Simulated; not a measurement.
# What moves the pressure of Tl?

```xyz
2
Lattice="3.4560 0.0000 0.0000 -1.7280 2.9930 0.0000 0.0000 0.0000 5.5250" Properties=species:S:1:pos:R:3 pbc="T T T"
Tl    0.0000    1.9953    1.3813
Tl    1.7280    0.9977    4.1438
```

Atom numbers follow the list: Tl1, Tl2.

The conventional cell has a = 3.456 Å, b = 3.456 Å, c = 5.525 Å, α = 90.00°, β = 90.00°, γ = 120.00°. Around Tl (atom 1) lie 12 Tl at 3.41 to 3.46 Å.

The cell is a measured one (Crystallography Open Database entry 9008519); the temperature and pressure of the measurement aren't taken into account, and nothing was relaxed.

Theory: DFT, PBE, all-electron LAPW, scalar-relativistic.

Numerical set-up: a Γ-centred 11×11×6 k mesh, Fermi–Dirac smearing of 0.05 eV, basis error target 0.5 meV/atom, no spin polarisation.

Spin–orbit coupling is off unless a change turns it on.

In this reference run the pressure is 3.2 GPa (positive in compression). Each change below is made alone, on the same k mesh, with fractional coordinates held unless an atom is moved; x, y and z are the Cartesian axes.

Question: Order the changes by the shift of the pressure, most negative first.
A. equal xy, yz and zx engineering shear strains of +4 %
B. volume scaled by 0.97
C. functional pbesol
D. spin-orbit coupling on
E. no relativity
F. functional r2scan

Answer: C (-3.2 GPa), F (-1.3 GPa), D (-0.6 GPa), A (+0.1 GPa), B (+1.4 GPa), E (+2.4 GPa).

Timing: 7 timed runs behind this (inputs of 2 atoms) took 21 s to 6.1 min of wall time each (median 39 s), on one thread of Arm Neoverse V1 or Arm Neoverse V2 (where recorded). Launch command: `dft run input.yaml --threads 1 --pin off --max-ram 2048MiB --backend cpu --events-out ev --progress --plain --runs-dir out`. Some hosts were shared, and the program was a development build.
